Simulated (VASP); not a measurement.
A run of VASP 6.6.1:

The input INCAR:

```
SYSTEM = Si32F
ALGO = Fast
EDIFF = 1E-6
ENCUT = 520
GGA = PE
ISIF = 2
ISMEAR = 0
LASPH = .TRUE.
LCHARG = .FALSE.
LREAL = Auto
LWAVE = .FALSE.
NBANDS = 90
NELECT = 136.0
NELM = 100
PREC = Accurate
SIGMA = 0.02
```

Contents of KPOINTS:

```
Automatic mesh
0
Gamma
  2 2 2
  0.5 0.5 0.5
```

The input POSCAR:

```
Si32F
1.0
    5.4700936590     -5.4700936590     -5.4700936590
   -5.4700936590     -5.4700936590      5.4700936590
   -5.4700936590      5.4700936590     -5.4700936590
Si F
32 1
Direct
    0.5000000000      0.7500000000      0.0000000000
    0.5000000000      0.0000000000      0.7500000000
    0.5000000000      0.2500000000      0.5000000000
    0.2500000000      0.7500000000      0.2500000000
    0.5000000000      0.5000000000      0.2500000000
    0.2500000000      0.0000000000      0.0000000000
    0.2500000000      0.2500000000      0.7500000000
    0.0000000000      0.7500000000      0.5000000000
    0.2500000000      0.5000000000      0.5000000000
    0.0000000000      0.0000000000      0.2500000000
    0.0000000000      0.2500000000      0.0000000000
    0.7500000000      0.7500000000      0.7500000000
    0.0000000000      0.5000000000      0.7500000000
    0.7500000000      0.0000000000      0.5000000000
    0.7500000000      0.2500000000      0.2500000000
    0.7500000000      0.5000000000      0.0000000000
    0.2500000000      0.7500000000      0.0000000000
    0.2500000000      1.0000000000      0.7500000000
    0.2500000000      0.2500000000      0.5000000000
    0.0000000000      0.7500000000      0.2500000000
    0.2500000000      0.5000000000      0.2500000000
    1.0000000000      1.0000000000      1.0000000000
    0.0000000000      0.2500000000      0.7500000000
    0.7500000000      0.7500000000      0.5000000000
    0.0000000000      0.5000000000      0.5000000000
    0.7500000000      1.0000000000      0.2500000000
    0.7500000000      0.2500000000      0.0000000000
    0.5000000000      0.7500000000      0.7500000000
    0.7500000000      0.5000000000      0.7500000000
    0.5000000000      1.0000000000      0.5000000000
    0.5000000000      0.2500000000      0.2500000000
    0.5000000000      0.5000000000      0.0000000000
    0.6253157258      0.5096983601      0.5064981234
```

Potentials or basis: VASP PAW PBE potentials, release 64 (Si, F).

Launch:

```bash
$ cat potpaw_PBE.64/Si/POTCAR potpaw_PBE.64/F/POTCAR > POTCAR
$ mpirun -np 1 vasp_std > vasp.out
```

Hardware: 1 thread of Intel(R) Xeon(R) Platinum 8488C (Sapphire Rapids), on a shared host.

Estimate the wall time of this run.

It took 4.1 min on 1 thread of Intel(R) Xeon(R) Platinum 8488C (Sapphire Rapids) (shared host), peak memory 0.7 GiB. Counts: scf iterations 15, k points 4.
